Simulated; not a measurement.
# Sn2Ir (P1): convergence with wavefunction cutoff

Aim: find how far wavefunction cutoff must go before the results for Sn2Ir settle, at LDA. This setting moves, with any that are tied to it; all else stays.

Everything below comes from runs of the program. Logs are shortened: lines on timing, memory, paths and dates and some standing lists are left out, and cuts for length are marked.

## (1) The cell of the first run

The typed cell holds 3 atoms: a = 4.482 Å, b = 4.482 Å, c = 4.482 Å, α = 60.00°, β = 60.00°, γ = 60.00°.

The cell isn't the ideal one: atoms moved at random, drawn with an rms of 0.05 Å.

## (2) With wavefunction cutoff 200 eV

input.yaml reads:

```yaml
crystal:
  lattice:
    - [0.0, 3.169, 3.169]
    - [3.169, 0.0, 3.169]
    - [3.169, 3.169, 0.0]
  atoms:
    - { symbol: Ir, position: [-0.014334, 0.012736, -0.00451] }
    - { symbol: Sn, position: [0.759285, 0.747692, 0.736203] }
    - { symbol: Sn, position: [0.247168, 0.257544, 0.245943] }
hamiltonian:
  xc: lda
  pseudopotentials: { kind: paw }
kpoints:
  mp_grid: { grid: [5, 5, 5] }
scf:
  occupations: { method: fermi_dirac, width: 0.1 }
output:
  forces: true
  stress: true
  eigenvalues: true
basis:
  ecutwfc: "200 eV"
```

Potentials or basis: built-in PAW.

On the command line:

```console
dft run input.yaml --threads 2 --pin off --max-ram 5632MiB --backend cpu --events-out ev --progress --plain --runs-dir out
```

Log:

```text
Warning: basis.ecutwfc = 200 eV is below the records' recommended 420 eV, and the density's cutoff is lower with it unless basis.ecutrho_ratio is high enough to keep the records' density cutoff: compare with a run at a higher cutoff
Warning: RAYON_NUM_THREADS=2 ignored (pool sized by the plan → 2); use --threads N
Engine: dft, aarch64-unknown-linux-gnu
Pseudopotentials: kind: paw
Pseudopotential: Ir, paw, valence charge 17, recommended cutoff 420 eV (normal), Ir.paw
Pseudopotential: Sn, paw, valence charge 14, recommended cutoff 420 eV (normal), Sn.paw
Functional definition: SPW92
  exchange = slater_x
  correlation = pw_c
Crystal: 3 atoms, lattice volume = 63.650 Å³
Basis set: ecut = 200 eV, 411 PW (Γ)
Bands: 27, of which v1, the nominal top of the filled ones, is band 23 counted from 1 (22 counted from 0)
Symmetry: 1 space group operations
Space group: P1 (ITA 1), of the structure as read, at distance tolerance 4.0e-5 Å
k-points: 63 of 125 (time reversal used)
Non-local potential: Ir, projectors of the file, l = 0: 3, l = 1: 2, l = 2: 2, l = 3: 1
Non-local potential: Sn, projectors of the file, l = 0: 2, l = 1: 2, l = 2: 2, l = 3: 2
PAW form: soft (Blöchl's): semilocal exchange-correlation on the pseudo side does not see the compensation charge
PAW frozen core: Ir, regenerated for the run's functional, and the local potential with it (the file was generated under x = pbe(κ = 0.804, μ = 0.2195149727645171), c = pbe(β = 0.06672455060314922))
PAW frozen core: Sn, regenerated for the run's functional, and the local potential with it (the file was generated under x = pbe(κ = 0.804, μ = 0.2195149727645171), c = pbe(β = 0.06672455060314922))
PAW one-centre angular grid: Ir, 590 points (default); XC on 64 Gauss nodes
PAW one-centre angular grid: Sn, 590 points (default); XC on 64 Gauss nodes
Initial density: superposition of atomic densities (neutral atoms: chi_scale 0, normalization atom), corrected by the library's trained network
Initial wavefunctions: pseudopotential atomic-orbital guess
Functional: x = slater, c = lda
SCF iter   1: F=—  HF=-23405.075232 eV  |F-HF|=—  |Δ(HF+E_count)|=         —  Δρ=9.19e-2  dr2=3.09e0  ethr=1.77e-3  ⟨swp⟩=5.3  Hψ=6636  notcnv=0
preconditioner: auto → LDOS  [metal: Δε(μ)=0.205 eV  Ē_g=16.873 eV  σ=0.100 eV  W_gap=0.47  n_scr=14 (ndim 8)  ℏωp=28.3 eV  f_vac=0.037  D(μ)=1.58/eV (n_scr^D=14)  β→1.0]
SCF iter   2: F=—  HF=-23404.146766 eV  |F-HF|=—  |Δ(HF+E_count)|=   9.28e-1  Δρ=5.13e-2  dr2=1.64e0  ethr=1.77e-3  ⟨swp⟩=3.0  Hψ=4144  notcnv=0
preconditioner: auto → none  [insulator: Δε(μ)=0.305 eV  Ē_g=18.025 eV  σ=0.100 eV  W_gap=0.60  n_scr=14 (ndim 8)  ℏωp=28.3 eV  f_vac=0.033  D(μ)=0.83/eV (n_scr^D=0)  ε∞_Penn≈3.5  β→0.5]
SCF iter   3: F=—  HF=-23403.493251 eV  |F-HF|=—  |Δ(HF+E_count)|=   6.54e-1  Δρ=9.35e-3  dr2=5.42e-2  ethr=1.77e-3  ⟨swp⟩=2.3  Hψ=3429  notcnv=0
SCF iter   4: F=—  HF=-23403.491313 eV  |F-HF|=—  |Δ(HF+E_count)|=   1.94e-3  Δρ=7.29e-3  dr2=5.52e-2  ethr=1.20e-4  ⟨swp⟩=2.0  Hψ=3163  notcnv=0  defer=1
SCF iter   5: F=—  HF=-23403.482489 eV  |F-HF|=—  |Δ(HF+E_count)|=   8.82e-3  Δρ=3.42e-3  dr2=1.19e-2  ethr=1.20e-4  ⟨swp⟩=1.1  Hψ=1710  notcnv=0  defer=1
SCF iter   6: F=—  HF=-23403.480343 eV  |F-HF|=—  |Δ(HF+E_count)|=   2.15e-3  Δρ=6.85e-4  dr2=4.71e-4  ethr=2.65e-5  ⟨swp⟩=2.0  Hψ=1968  notcnv=0  defer=1
SCF iter   7: F=—  HF=-23403.480260 eV  |F-HF|=—  |Δ(HF+E_count)|=   8.25e-5  Δρ=7.10e-5  dr2=4.28e-6  ethr=1.05e-6  ⟨swp⟩=2.0  Hψ=2071  notcnv=0  defer=1
SCF iter   8: F=—  HF=-23403.480261 eV  |F-HF|=—  |Δ(HF+E_count)|=   4.27e-7  Δρ=1.18e-5  dr2=7.06e-8  ethr=2.22e-10  ⟨swp⟩=4.5  Hψ=7579  notcnv=0
SCF iter   9: F=-23403.480261 eV  HF=-23403.480261 eV  |F-HF|=4.85e-9  |Δ(HF+E_count)|=   1.31e-8  Δρ=2.28e-6  dr2=5.81e-9  ethr=1.57e-10  ⟨swp⟩=2.0  Hψ=5555  notcnv=0
SCF 1 converged in 9 iterations: F = -23403.480261 eV  dr2 = 5.81e-9
SCF converged after 9 iterations
Free energy (F): -23403.480261 eV
Harris-Foulkes:  -23403.480261 eV  (|F-HF|=4.85e-9)
Internal energy: -23403.444520 eV  (E = F + TS)
E sigma→0 (E₀):  -23403.462390 eV
Entropy (-TS):   -0.035741 eV (-11.914 meV/atom)
Fermi energy:    14.505947 eV
--- Per-component energies (eV) ---
  E_band       = -345.000801
  E_kinetic    = 1053.728192
  E_local      = -3238.642539  (includes V_loc(G=0)·N_el)
  E_nonlocal   = -13.609496
  E_hartree    = 1652.911023
  E_xc         = -1034.716181
  E_vxc        = -510.028466  (∫ρ·V_xc dr)
  E_paw        = -16926.545855  (= ΣΔE_a)
  E_vpaw       = -942.272428  (= ΣTr[D̂ρ^β])
  E_aug_tail   = 0.002191  (compensation charges beyond the density's cutoff)
  E_ewald      = -4897.833253
  E_core_change = 1.261399  (= ΣΔE_core)
  E_smearing   = -0.035741  (= −TS)
  E_closure    = 0.000000  (closes the sum)
  Σ components = -23403.480261   (vs F -23403.480261, Δ=0.00e0)
--- Forces (eV/Å), atoms counted from 1 ---
  atom   1  Ir    -0.22466569     0.16734619     0.04193563
  atom   2  Sn     0.42919750    -0.09699553    -0.00686627
  atom   3  Sn    -0.20452871    -0.07033333    -0.03508281
  max |Σ_I F_I| component: 1.73e-5 eV/Å
--- Stress (GPa, compression-positive) ---
       -5.568039      -0.277504      -0.111927
       -0.277504      -4.977914      -0.447822
       -0.111927      -0.447822      -4.923089
  P = ⅓ Tr σ = -5.1563 GPa (-51.563 kbar)
--- Band table (eV; the first three rows and the last of 63) ---
  k-point 0: bands = ["-79.7758", "-35.2382", "-35.2140", "-35.1901", "-7.9287", "-7.9277", "-7.7397", "-7.7385", "-7.7378", "-7.5133", "-7.5129", "-7.4762", "-7.4709", "-7.4695", "2.8128", "10.1596", "10.2003", "10.2602", "11.9177", "12.4212", "12.4239", "18.0482", "18.2011", "18.2917", "18.3618", "18.4383", "18.4963"]
  k-point 1: bands = ["-79.7632", "-35.1735", "-35.1400", "-35.1330", "-7.9200", "-7.9135", "-7.6537", "-7.6372", "-7.6223", "-7.5995", "-7.5860", "-7.5558", "-7.1995", "-7.1921", "3.3143", "8.6905", "10.4596", "10.5111", "12.3567", "12.3647", "13.5170", "14.7267", "16.4924", "16.6583", "17.8790", "18.6414", "18.8198"]
  k-point 2: bands = ["-79.7802", "-35.3567", "-35.2148", "-35.1870", "-7.8237", "-7.8146", "-7.7724", "-7.7064", "-7.6927", "-7.6583", "-7.6476", "-7.6423", "-7.5538", "-7.5405", "4.6682", "6.7643", "10.8140", "10.8491", "11.7972", "12.2676", "12.3085", "14.7513", "14.9859", "15.5669", "16.9553", "18.6260", "18.8233"]
  k-point 62: bands = ["-79.7693", "-35.2441", "-35.1912", "-35.1618", "-7.7994", "-7.7594", "-7.7393", "-7.6711", "-7.6269", "-7.5996", "-7.5719", "-7.5559", "-7.5111", "-7.4728", "5.4567", "6.5391", "10.0318", "11.1078", "11.1227", "12.0382", "12.5042", "13.4308", "14.3194", "16.2577", "18.1387", "19.4497", "20.3532"]
```

Run time: 2.9 s. Hardware: 2 threads of Arm Neoverse V1, shared host; peak memory 0.32 GiB.

Results:

```yaml
Free_energy: -23403.4803 eV
Pressure: -5.2 GPa
Largest_force: 0.440 eV/Å
Band_gap_on_the_k_mesh: none (metal or under the smearing width)
```

## (3) With wavefunction cutoff 250 eV

Changes to input.yaml since step 2:

```diff
@@ -21,2 +21,2 @@
 basis:
-  ecutwfc: "200 eV"
+  ecutwfc: "250 eV"
```

Potentials or basis: built-in PAW.

On the command line:

```console
dft run input.yaml --threads 2 --pin off --max-ram 5632MiB --backend cpu --events-out ev --progress --plain --runs-dir out
```

Run time: 2.7 s. Hardware: 2 threads of Arm Neoverse V1, shared host; peak memory 0.34 GiB.

What came out:

| Item | Value |
| --- | --- |
| Free energy | -23420.5436 eV |
| Pressure | 0.0 GPa |
| Largest force | 0.500 eV/Å |
| Band gap on the k mesh | none (metal or under the smearing width) |

## (4) With wavefunction cutoff 300 eV

Changes to input.yaml since step 3:

```diff
@@ -21,2 +21,2 @@
 basis:
-  ecutwfc: "250 eV"
+  ecutwfc: "300 eV"
```

On the command line:

```console
dft run input.yaml --threads 2 --pin off --max-ram 5632MiB --backend cpu --events-out ev --progress --plain --runs-dir out
```

It took 3.4 s on 2 threads of Arm Neoverse V1, shared host; peak memory 0.36 GiB.

What came out:

| Property | Result |
| --- | --- |
| Free energy | -23423.0555 eV |
| Pressure | -1.3 GPa |
| Largest force | 0.563 eV/Å |
| Band gap on the k mesh | none (metal or under the smearing width) |

## (5) With wavefunction cutoff 350 eV

Changes to input.yaml since step 4:

```diff
@@ -21,2 +21,2 @@
 basis:
-  ecutwfc: "300 eV"
+  ecutwfc: "350 eV"
```

On the command line:

```console
dft run input.yaml --threads 2 --pin off --max-ram 5632MiB --backend cpu --events-out ev --progress --plain --runs-dir out
```

Run time: 4.9 s. Hardware: 2 threads of Arm Neoverse V1, shared host; peak memory 0.37 GiB.

What came out:

```
Free energy            : -23423.2990 eV
Pressure               : -1.5 GPa
Largest force          : 0.550 eV/Å
Band gap on the k mesh : none (metal or under the smearing width)
```

## (6) With wavefunction cutoff 400 eV

Changes to input.yaml since step 5:

```diff
@@ -21,2 +21,2 @@
 basis:
-  ecutwfc: "350 eV"
+  ecutwfc: "400 eV"
```

Potentials or basis: built-in PAW.

On the command line:

```console
dft run input.yaml --threads 2 --pin off --max-ram 5632MiB --backend cpu --events-out ev --progress --plain --runs-dir out
```

Run time: 5.6 s. Hardware: 2 threads of Arm Neoverse V1, shared host; peak memory 0.39 GiB.

The run converged. Its results:

```
Free energy            : -23423.3173 eV
Pressure               : -1.6 GPa
Largest force          : 0.547 eV/Å
Band gap on the k mesh : none (metal or under the smearing width)
```

## (7) With wavefunction cutoff 450 eV

Changes to input.yaml since step 6:

```diff
@@ -21,2 +21,2 @@
 basis:
-  ecutwfc: "400 eV"
+  ecutwfc: "450 eV"
```

On the command line:

```console
dft run input.yaml --threads 2 --pin off --max-ram 5632MiB --backend cpu --events-out ev --progress --plain --runs-dir out
```

Wall time 7.9 s (2 threads of Arm Neoverse V1, shared host); peak memory 0.41 GiB.

Results (log left out):

| Property | Result |
| --- | --- |
| Free energy | -23423.3222 eV |
| Pressure | -1.6 GPa |
| Largest force | 0.546 eV/Å |
| Band gap on the k mesh | none (metal or under the smearing width) |

## (8) With wavefunction cutoff 500 eV

Changes to input.yaml since step 7:

```diff
@@ -21,2 +21,2 @@
 basis:
-  ecutwfc: "450 eV"
+  ecutwfc: "500 eV"
```

On the command line:

```console
dft run input.yaml --threads 2 --pin off --max-ram 5632MiB --backend cpu --events-out ev --progress --plain --runs-dir out
```

Run time: 8.4 s. Hardware: 2 threads of Arm Neoverse V1, shared host; peak memory 0.38 GiB.

The run converged. Its results:

- Free energy: -23423.3242 eV
- Pressure: -1.7 GPa
- Largest force: 0.546 eV/Å
- Band gap on the k mesh: none (metal or under the smearing width)

## (9) With wavefunction cutoff 600 eV

Changes to input.yaml since step 8:

```diff
@@ -21,2 +21,2 @@
 basis:
-  ecutwfc: "500 eV"
+  ecutwfc: "600 eV"
```

Potentials or basis: built-in PAW.

On the command line:

```console
dft run input.yaml --threads 2 --pin off --max-ram 5632MiB --backend cpu --events-out ev --progress --plain --runs-dir out
```

Wall time 9.8 s (2 threads of Arm Neoverse V1, shared host); peak memory 0.4 GiB.

Results (log left out):

```yaml
Free_energy: -23423.3253 eV
Pressure: -1.7 GPa
Largest_force: 0.546 eV/Å
Band_gap_on_the_k_mesh: none (metal or under the smearing width)
```

## (10) With wavefunction cutoff 800 eV

Changes to input.yaml since step 9:

```diff
@@ -21,2 +21,2 @@
 basis:
-  ecutwfc: "600 eV"
+  ecutwfc: "800 eV"
```

On the command line:

```console
dft run input.yaml --threads 2 --pin off --max-ram 5632MiB --backend cpu --events-out ev --progress --plain --runs-dir out
```

It took 13 s on 2 threads of Arm Neoverse V1, shared host; peak memory 0.5 GiB.

It converged, with:

| Item | Value |
| --- | --- |
| Free energy | -23423.3260 eV |
| Pressure | -1.7 GPa |
| Largest force | 0.546 eV/Å |
| Band gap on the k mesh | none (metal or under the smearing width) |

## (11) The series at a glance

```
wavefunction cutoff  energy less the tightest run, at zero smearing (meV/atom)  pressure (GPa)  largest force (eV/Å)  SCF cycles  CPU time (s)  peak memory (GiB)
             200 eV                                                    6614.75           -5.16                 0.440           9           5.6               0.32
             250 eV                                                     927.47            0.01                 0.500           8           5.2               0.34
             300 eV                                                      90.15           -1.29                 0.563           6           6.6               0.36
             350 eV                                                       9.00           -1.53                 0.550           7           9.6               0.37
             400 eV                                                       2.89           -1.61                 0.547           7            11               0.39
             450 eV                                                       1.26           -1.64                 0.546           7            16               0.41
             500 eV                                                       0.59           -1.65                 0.546           7            17               0.38
             600 eV                                                       0.22           -1.65                 0.546           7            19                0.4
             800 eV                                                       0.00           -1.66                 0.546           7            26                0.5
```

Against the tightest run, the energy stays within 1 meV/atom from 500 eV on; the pressure stays within 0.1 GPa from 400 eV on; the largest force stays within 0.005 eV/Å from 350 eV on. The tightest run that finished is the yardstick and may itself not be fully converged.

Caveats: the PAW data sets come from PBE, with cores solved anew for the run's functional, which leaves a small shift of forces and pressure.
